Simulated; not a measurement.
# BN: the effect of functional

BN:

```
CELL_PARAMETERS angstrom
2.47414 0.00000 0.00000
-1.22986 2.14682 0.00000
-0.62214 -1.07341 2.98169
ATOMIC_POSITIONS crystal
N 0.66851 0.33238 0.98500
B 0.97964 0.98350 0.00181
```

The cell comes from a database or a generator and needn't be the stable form of this composition.

The cell isn't the ideal one: volume scaled by 0.96.

Alike in all runs:

- Program: an electronic-structure code
- Task: single point
- Potentials or basis: all-electron LAPW, scalar-relativistic
- Basis error allowed: 0.001 eV/atom
- k mesh: 13 × 13 × 9
- Occupations: fermi-dirac, width 0.05 eV
- Spin: no spin polarisation

```csv
functional,cutoff,gap on the mesh (eV),pressure (GPa),largest force (eV/Å)
LDA,578 eV (chosen from the basis error),2.62,7.7,2.97
PBEsol,575 eV (chosen from the basis error),?,?,?
r2SCAN,575 eV (chosen from the basis error),3.27,12.8,3.01
```

What does the run with functional PBEsol give?

gap on the mesh 2.68 eV; pressure 13.4 GPa; largest force 3.00 eV/Å.

Caveats: an odd mesh through Γ misses points on the zone boundary, where band edges often lie; forces of over 1 eV/Å show positions far from the minimum, so gaps and moduli don't describe the material at rest.

Wall times with 2 atoms in the input: LDA single point, 3.6 min; PBEsol single point, 3.6 min; r2SCAN single point, 3.7 min. They ran on one thread of Arm Neoverse N1. This isn't a like-for-like benchmark. The hosts were shared, so the times are rough. The program was a development build.
